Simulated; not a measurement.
# Mo3P: further runs on the relaxed cell

This session takes Mo3P and sets out to relax it again with other functionals.

Program: an electronic-structure code. Level of theory: DFT PBE, scalar-relativistic, plane waves, PAW. These are calculated values, not measurements.

1 further run of the same task is left out (set aside as unsound or not needed).

### Step 1. Starting point

The structure is tetragonal, space group I-42m (No. 121). The conventional cell has a = 9.831 Å, b = 9.831 Å, c = 4.842 Å, α = 90.00°, β = 90.00°, γ = 90.00°. Around Mo (site symmetry m) lie 2 P at 2.52 Å and 12 Mo at 2.57 to 3.16 Å. Mo (site symmetry m) has 2 P at 2.44 Å and 7 Mo at 2.78 to 2.87 Å as nearest neighbours. Around Mo (site symmetry 2) lie 4 P at 2.50 Å and 5 Mo at 2.81 to 2.96 Å. P (site symmetry 2) is surrounded by 8 Mo at 2.44 to 2.52 Å.

As a file:

```cif
data_structure
_symmetry_space_group_name_H-M 'P 1'
_symmetry_Int_Tables_number 1
_cell_length_a 7.3614
_cell_length_b 7.3614
_cell_length_c 7.3614
_cell_angle_alpha 96.210
_cell_angle_beta 96.210
_cell_angle_gamma 141.597
_cell_volume 234.02
loop_
_atom_site_label
_atom_site_type_symbol
_atom_site_fract_x
_atom_site_fract_y
_atom_site_fract_z
_atom_site_occupancy
Mo1 Mo 0.35990 0.35990 0.18501 1
Mo2 Mo 0.64010 0.82511 0.00000 1
Mo3 Mo 0.17489 0.17489 0.81499 1
Mo4 Mo 0.82511 0.64010 0.00000 1
Mo5 Mo 0.56720 0.56720 0.59822 1
Mo6 Mo 0.43280 0.03102 0.00000 1
Mo7 Mo 0.96898 0.96898 0.40178 1
Mo8 Mo 0.03102 0.43280 0.00000 1
Mo9 Mo 0.50000 0.85492 0.35492 1
Mo10 Mo 0.14508 0.50000 0.64508 1
Mo11 Mo 0.50000 0.14508 0.64508 1
Mo12 Mo 0.85492 0.50000 0.35492 1
P1 P 0.00000 0.29165 0.29165 1
P2 P 0.70835 0.00000 0.70835 1
P3 P 0.00000 0.70835 0.70835 1
P4 P 0.29165 0.00000 0.29165 1
```

It is the result of an earlier relaxation at this level (volume 14.63 Å³/atom; gap on the mesh: none (metal)).

### Step 2. Relaxing with PBEsol

Contents of input.yaml:

```yaml
crystal:
  lattice:
    - [-4.9157307724, 4.9157307724, 2.4211280694]
    - [4.9157307724, -4.9157307724, 2.4211280694]
    - [4.9157307724, 4.9157307724, -2.4211280694]
  atoms:
    - { symbol: Mo, position: [0.3599012724, 0.3599012724, 0.1850141999] }
    - { symbol: Mo, position: [0.6400987276, 0.8251129275, 0.0] }
    - { symbol: Mo, position: [0.1748870725, 0.1748870725, 0.8149858001] }
    - { symbol: Mo, position: [0.8251129275, 0.6400987276, 0.0] }
    - { symbol: Mo, position: [0.5671951958, 0.5671951958, 0.5982174796] }
    - { symbol: Mo, position: [0.4328048042, 0.0310222839, 0.0] }
    - { symbol: Mo, position: [0.9689777161, 0.9689777161, 0.4017825204] }
    - { symbol: Mo, position: [0.0310222839, 0.4328048042, 0.0] }
    - { symbol: Mo, position: [0.5, 0.8549172998, 0.3549172998] }
    - { symbol: Mo, position: [0.1450827002, 0.5, 0.6450827002] }
    - { symbol: Mo, position: [0.5, 0.1450827002, 0.6450827002] }
    - { symbol: Mo, position: [0.8549172998, 0.5, 0.3549172998] }
    - { symbol: P, position: [0.0, 0.2916475879, 0.2916475879] }
    - { symbol: P, position: [0.7083524121, 0.0, 0.7083524121] }
    - { symbol: P, position: [0.0, 0.7083524121, 0.7083524121] }
    - { symbol: P, position: [0.2916475879, 0.0, 0.2916475879] }
basis:
  ecutwfc: 420
kpoints:
  mp_grid: { grid: [8, 8, 8] }
hamiltonian:
  xc: pbesol
scf:
  occupations: { method: gaussian, width: 0.1 }
output:
  forces: true
  stress: true
  eigenvalues: true
relax:
  adjacent_minimum: "off"
  f_tol: 0.005
  max_steps: 50
  cell: { stress_tol: 0.05 }
```

Command:

```
dft run input.yaml --threads 8 --pin off --max-ram 22528MiB --backend cpu --events-out ev --progress --plain --runs-dir out
```

The log of the run:

```text
Warning: RAYON_NUM_THREADS=8 ignored (pool sized by the plan → 8); use --threads N
Engine: dft, x86_64-unknown-linux-gnu
Pseudopotentials: kind: paw
Pseudopotential: Mo, paw, valence charge 14, recommended cutoff 420 eV (normal), Mo.paw
Pseudopotential: P, paw, valence charge 5, recommended cutoff 420 eV (normal), P.paw
Functional definition: PBEsol
  exchange = pbesol_x
  correlation = pbesol_c
Crystal: 16 atoms, lattice volume = 234.021 Å³
Basis set: ecut = 420 eV, 4581 PW (Γ), exchange–correlation on 100×100×100 points (8 copies of the dense FFT grid, shifted against one another)
Bands: 113, of which v1, the nominal top of the filled ones, is band 94 counted from 1 (93 counted from 0)
Symmetry: 8 space group operations
Space group: I-42m (ITA 121), of the structure as read, at distance tolerance 6.2e-5 Å
k-points: 59 of 512 (time reversal used)
Non-local potential: Mo, projectors of the file, l = 0: 3, l = 1: 2, l = 2: 2, l = 3: 1
Non-local potential: P, projectors of the file, l = 0: 2, l = 1: 2, l = 2: 2
PAW form: soft (Blöchl's): semilocal exchange-correlation on the pseudo side does not see the compensation charge
PAW frozen core: Mo, regenerated for the run's functional, and the local potential with it (the file was generated under x = pbe(κ = 0.804, μ = 0.2195149727645171), c = pbe(β = 0.06672455060314922))
PAW frozen core: P, regenerated for the run's functional, and the local potential with it (the file was generated under x = pbe(κ = 0.804, μ = 0.2195149727645171), c = pbe(β = 0.06672455060314922))
PAW one-centre angular grid: Mo, 590 points (default); XC on 64 Gauss nodes
PAW one-centre angular grid: P, 110 points (default); XC on 64 Gauss nodes
Initial density: superposition of atomic densities (neutral atoms: chi_scale 0, normalization atom), corrected by the library's trained network
Initial wavefunctions: pseudopotential atomic-orbital guess
Functional: x = pbesol(κ = 0.804, μ = 0.12345679012345678), c = pbesol(β = 0.046)
SCF iter   1: F=—  HF=-61736.389327 eV  |F-HF|=—  |Δ(HF+E_count)|=         —  Δρ=6.50e-3  dr2=1.16e-1  ethr=1.77e-3  ⟨swp⟩=5.4  Hψ=23211  notcnv=0
preconditioner: auto → Kerker (q_TF=auto, 2.631 Å⁻¹)  [metal: Δε(μ)=0.011 eV  Ē_g=5.344 eV  σ=0.100 eV  W_gap=0.06  n_scr=58 (ndim 8)  ℏωp=23.3 eV  f_vac=0.000  D(μ)=11.86/eV (n_scr^D=118)]
SCF iter   2: F=—  HF=-61736.377145 eV  |F-HF|=—  |Δ(HF+E_count)|=   1.22e-2  Δρ=3.51e-3  dr2=3.51e-2  ethr=6.15e-5  ⟨swp⟩=1.2  Hψ=7679  notcnv=0  defer=1
SCF iter   3: F=—  HF=-61736.371823 eV  |F-HF|=—  |Δ(HF+E_count)|=   5.32e-3  Δρ=3.98e-4  dr2=1.05e-3  ethr=1.87e-5  ⟨swp⟩=2.0  Hψ=8306  notcnv=0  defer=1
SCF iter   4: F=—  HF=-61736.371624 eV  |F-HF|=—  |Δ(HF+E_count)|=   1.99e-4  Δρ=9.61e-5  dr2=4.24e-5  ethr=5.59e-7  ⟨swp⟩=2.0  Hψ=8835  notcnv=0  defer=1
SCF iter   5: F=—  HF=-61736.371909 eV  |F-HF|=—  |Δ(HF+E_count)|=   2.86e-4  Δρ=2.64e-5  dr2=4.23e-6  ethr=2.26e-8  ⟨swp⟩=2.0  Hψ=7826  notcnv=0  defer=1
SCF iter   6: F=—  HF=-61736.371909 eV  |F-HF|=—  |Δ(HF+E_count)|=   8.03e-7  Δρ=5.11e-6  dr2=1.49e-7  ethr=2.25e-9  ⟨swp⟩=2.0  Hψ=8448  notcnv=0  defer=1
SCF iter   7: F=-61736.371909 eV  HF=-61736.371909 eV  |F-HF|=2.25e-9  |Δ(HF+E_count)|=   2.98e-8  Δρ=1.10e-6  dr2=3.38e-9  ethr=5.32e-11  ⟨swp⟩=8.9  Hψ=25142  notcnv=0
SCF 1 converged in 7 iterations: F = -61736.371909 eV  dr2 = 3.38e-9
relax step   1: F+E_penalty+E_count = -61736.37190855 eV  Δ(F+E_penalty+E_count) = +0.000e0 eV  max|allowed force component| = 1.466e-2 eV/Å  Δτ_max = 0.0000 Å  P = -7.292 GPa  Ω = 234.021 Å³  (7 SCF iters, dr2 threshold 1.00e-7 eV, accepted)
[... from here on, the SCF cycles and remarks between the steps are left out ...]
relax step   2: F+E_penalty+E_count = -61736.22589408 eV  Δ(F+E_penalty+E_count) = +1.460e-1 eV  max|allowed force component| = 5.776e-1 eV/Å  Δτ_max = 0.0356 Å  P = +10.312 GPa  Ω = 219.824 Å³  energy of the carried Pulay correction = +2.765e-3 eV  (6 SCF iters, dr2 threshold 1.60e-6 eV, rejected (line search))
relax step   3: F+E_penalty+E_count = -61736.52215505 eV  Δ(F+E_penalty+E_count) = -1.502e-1 eV  max|allowed force component| = 3.121e-2 eV/Å  Δτ_max = 0.0114 Å  P = -0.581 GPa  Ω = 228.024 Å³  energy of the carried Pulay correction = +1.147e-3 eV  (8 SCF iters, accepted)
relax step   4: F+E_penalty+E_count = -61736.52326923 eV  Δ(F+E_penalty+E_count) = -1.114e-3 eV  max|allowed force component| = 1.601e-2 eV/Å  Δτ_max = 0.0012 Å  P = +0.004 GPa  Ω = 227.551 Å³  energy of the carried Pulay correction = +1.239e-3 eV  (6 SCF iters, dr2 threshold 9.73e-7 eV, accepted)
relax step   5: F+E_penalty+E_count = -61736.52335444 eV  Δ(F+E_penalty+E_count) = -8.521e-5 eV  max|allowed force component| = 5.514e-3 eV/Å  Δτ_max = 0.0027 Å  P = +0.004 GPa  Ω = 227.566 Å³  energy of the carried Pulay correction = +1.236e-3 eV  (6 SCF iters, dr2 threshold 1.60e-8 eV, accepted)
relax step   6: F+E_penalty+E_count = -61736.52336168 eV  Δ(F+E_penalty+E_count) = -7.240e-6 eV  max|allowed force component| = 8.412e-4 eV/Å  Δτ_max = 0.0004 Å  P = -0.001 GPa  Ω = 227.567 Å³  energy of the carried Pulay correction = +1.236e-3 eV  (6 SCF iters, dr2 threshold 1.90e-9 eV, accepted)
relax step   7: F+E_penalty+E_count = -61736.52213687 eV  Δ(F+E_penalty+E_count) = +1.225e-3 eV  max|allowed force component| = 8.244e-4 eV/Å  Δτ_max = 0.0000 Å  P = -0.001 GPa  Ω = 227.567 Å³  stress off target by 3.99e-3 GPa  SCF on the basis re-selected at this cell (its energy is not comparable with the rows above)  (8 SCF iters)
basis re-selected at this cell: Δ(F+E_penalty+E_count) = +1.225e-3 eV, ΔP = -0.000 GPa vs the last step (what re-selecting the basis moved, of the pressure what is left beyond the Pulay correction that the steps carried, after the strain that the cell walked since its last selection, with what the two solves' SCF thresholds leave and, on support functions, any second-order correction that the steps lacked; it is no measure of the basis error at this ecutwfc). This SCF's stress stands 3.99e-3 GPa from its target on what of the cell is left free (relax.cell.stress_tol is 5.00e-2 GPa) and its largest allowed force component is 8.24e-4 eV/Å (relax.f_tol is 5.00e-3 eV/Å): within both
SCF converged after 8 iterations
Free energy (F): -61736.522137 eV
Harris-Foulkes:  -61736.522137 eV  (|F-HF|=1.46e-11)
Internal energy: -61736.464300 eV  (E = F + TS)
E sigma→0 (E₀):  -61736.493219 eV
Entropy (-TS):   -0.057836 eV (-3.615 meV/atom)
Fermi energy:    20.350281 eV
--- Per-component energies (eV) ---
  E_band       = -533.164128
  E_kinetic    = 5619.376080
  E_local      = -10137.701186  (includes V_loc(G=0)·N_el)
  E_nonlocal   = 1869.274481
  E_hartree    = 3450.039664
  E_xc         = -2452.089120
  E_vxc        = -3009.813986  (∫ρ·V_xc dr)
  E_paw        = -39944.235460  (= ΣΔE_a)
  E_vpaw       = -1774.379331  (= ΣTr[D̂ρ^β])
  E_aug_tail   = 0.000484  (compensation charges beyond the density's cutoff)
  E_ewald      = -20143.825220
  E_core_change = 2.695976  (= ΣΔE_core)
  E_smearing   = -0.057836  (= −TS)
  E_closure    = -0.000000  (closes the sum)
  Σ components = -61736.522137   (vs F -61736.522137, Δ=0.00e0)
--- Forces (eV/Å), atoms counted from 1 ---
  atom   1  Mo     0.00013451     0.00013451     0.00057999
  atom   2  Mo     0.00013451    -0.00013451    -0.00057999
  atom   3  Mo    -0.00013451    -0.00013451     0.00057999
  atom   4  Mo    -0.00013451     0.00013451    -0.00057999
  atom   5  Mo     0.00065868     0.00065868    -0.00029824
  atom   6  Mo     0.00065868    -0.00065868     0.00029824
  atom   7  Mo    -0.00065868    -0.00065868    -0.00029824
  atom   8  Mo    -0.00065868     0.00065868     0.00029824
  atom   9  Mo     0.00082443    -0.00000000     0.00000000
  atom  10  Mo     0.00000000    -0.00082443     0.00000000
  atom  11  Mo    -0.00082443     0.00000000     0.00000000
  atom  12  Mo     0.00000000     0.00082443    -0.00000000
  atom  13  P      0.00023992    -0.00000000     0.00000000
  atom  14  P      0.00000000    -0.00023992    -0.00000000
  atom  15  P     -0.00023992     0.00000000    -0.00000000
  atom  16  P     -0.00000000     0.00023992     0.00000000
  max |Σ_I F_I| component: 6.74e-17 eV/Å
--- Stress (GPa, compression-positive) ---
        0.000480      -0.000000       0.000000
        0.000000       0.000480       0.000000
        0.000000       0.000000      -0.003991
  P = ⅓ Tr σ = -0.0010 GPa (-0.010 kbar)
--- Band table (eV; the first three rows and the last of 59) ---
  k-point 0: bands = ["-40.6933", "-40.5914", "-40.5734", "-40.5394", "-40.5394", "-40.5389", "-40.5008", "-40.4998", "-40.4604", "-40.4604", "-40.4343", "-40.4343", "-15.2272", "-15.1811", "-15.1811", "-15.1656", "-15.1056", "-15.0995", "-15.0809", "-15.0809", "-15.0020", "-14.9278", "-14.9278", "-14.8734", "-14.8102", "-14.8102", "-14.8089", "-14.7519", "-14.7429", "-14.6486", "-14.6452", "-14.6330", "-14.6053", "-14.6053", "-14.5687", "-14.5640", "-14.5511", "-14.5411", "-14.5411", "-14.4482", "-14.4345", "-14.4345", "-14.3574", "-14.3574", "-14.1984", "-14.1203", "-14.0706", "-14.0706", "7.2805", "8.3089", "8.3089", "8.3717", "13.6824", "13.9254", "14.4201", "14.4201", "14.8217", "14.8739", "14.8739", "14.8955", "15.0937", "15.0937", "15.1864", "15.9140", "16.1774", "16.2683", "16.5813", "16.6182", "16.6182", "16.6354", "16.8802", "16.9908", "17.0941", "17.0941", "17.1537", "17.5352", "17.5411", "17.5945", "17.5945", "17.9070", "17.9070", "18.0882", "18.3513", "18.5442", "18.8414", "18.8414", "18.8522", "19.2065", "19.2065", "19.2848", "19.9715", "20.2236", "20.4220", "20.5036", "20.5036", "20.8128", "20.8805", "20.9500", "20.9500", "20.9523", "21.2429", "21.2429", "21.5183", "21.7949", "21.7949", "22.0711", "22.2561", "22.6227", "22.6227", "22.7833", "22.9345", "23.0239", "23.0239"]
[... 3 lines left out ...]
--- Relaxed structure (6 steps of the walk, 5 accepted, 1 SCFs on fresh bases) ---
  F+E_penalty+E_count = -61736.52213687 eV   max|allowed force component| = 8.244e-4 eV/Å   (the final SCF, on the basis selected at the relaxed cell)
  cell:  # Å, volume = 227.5675 Å³
    - [-4.869484684831255, 4.869484684831255, 2.3992978155197475]
    - [4.869484684831255, -4.869484684831255, 2.3992978155197475]
    - [4.869484684831255, 4.869484684831255, -2.3992978155197475]
  atoms:
    - { symbol: Mo, position: [0.3599225393628288, 0.3599225393628288, 0.18488169087050849] }
    - { symbol: Mo, position: [0.6400774606371713, 0.8249591515076797, 0.0] }
    - { symbol: Mo, position: [0.17504084849232013, 0.17504084849232013, 0.8151183091294913] }
    - { symbol: Mo, position: [0.8249591515076797, 0.6400774606371713, 0.0] }
    - { symbol: Mo, position: [0.5655192722473293, 0.5655192722473293, 0.5973584200509526] }
    - { symbol: Mo, position: [0.43448072775267055, 0.03183914780362335, 0.0] }
    - { symbol: Mo, position: [0.9681608521963766, 0.9681608521963766, 0.40264157994904726] }
    - { symbol: Mo, position: [0.03183914780362335, 0.43448072775267055, 0.0] }
    - { symbol: Mo, position: [0.5, 0.8550535037558968, 0.35505350375589695] }
    - { symbol: Mo, position: [0.144946496244103, 0.49999999999999994, 0.644946496244103] }
    - { symbol: Mo, position: [0.49999999999999994, 0.144946496244103, 0.644946496244103] }
    - { symbol: Mo, position: [0.8550535037558968, 0.5, 0.35505350375589695] }
    - { symbol: P, position: [6.934260761347855e-21, 0.29157514155044134, 0.29157514155044134] }
    - { symbol: P, position: [0.7084248584495585, 1.4171309621798898e-20, 0.7084248584495585] }
    - { symbol: P, position: [6.934260761347908e-21, 0.7084248584495585, 0.7084248584495585] }
    - { symbol: P, position: [0.29157514155044134, 1.4171309621798772e-20, 0.29157514155044134] }
```

Run time: 2.6 min. Hardware: 8 threads of AMD EPYC 7R43 (Zen 3), shared host; peak memory 2.2 GiB.

Step by step:

```csv
step,E - E(step 1) (eV/cell),largest force component (eV/Å),pressure (GPa),volume (Å³)
1,0.0000,0.0147,-7.29,234.02
2,0.1460,0.5776,10.31,219.82
3,-0.1502,0.0312,-0.58,228.02
4,-0.1514,0.0160,0.00,227.55
5,-0.1514,0.0055,0.00,227.57
6,-0.1515,0.0008,0.00,227.57
7,-0.1502,0.0008,0.00,227.57
```

Step 1 is the start. Step 7 repeats the geometry before it on a plane-wave basis chosen anew for that cell, so its energy need not be comparable with the rows above. Step 2 was tried and not accepted.

Lengths and angles in the start's conventional setting:

|  | before | after | change |
| --- | --- | --- | --- |
| a (Å) | 9.831 | 9.739 | -0.9 % |
| b (Å) | 9.831 | 9.739 | -0.9 % |
| c (Å) | 4.842 | 4.799 | -0.9 % |
| volume (Å³/atom) | 14.63 | 14.22 | -2.8 % |
| shortest distance (Å) | 2.441 | 2.423 | -0.8 % |
| space group (0.01 Å) | I-42m | I-42m | same |

Forces and stress were held to the start's 8 operations: a distortion of lower symmetry was not tested.

(Continued in part 2 of 3.)
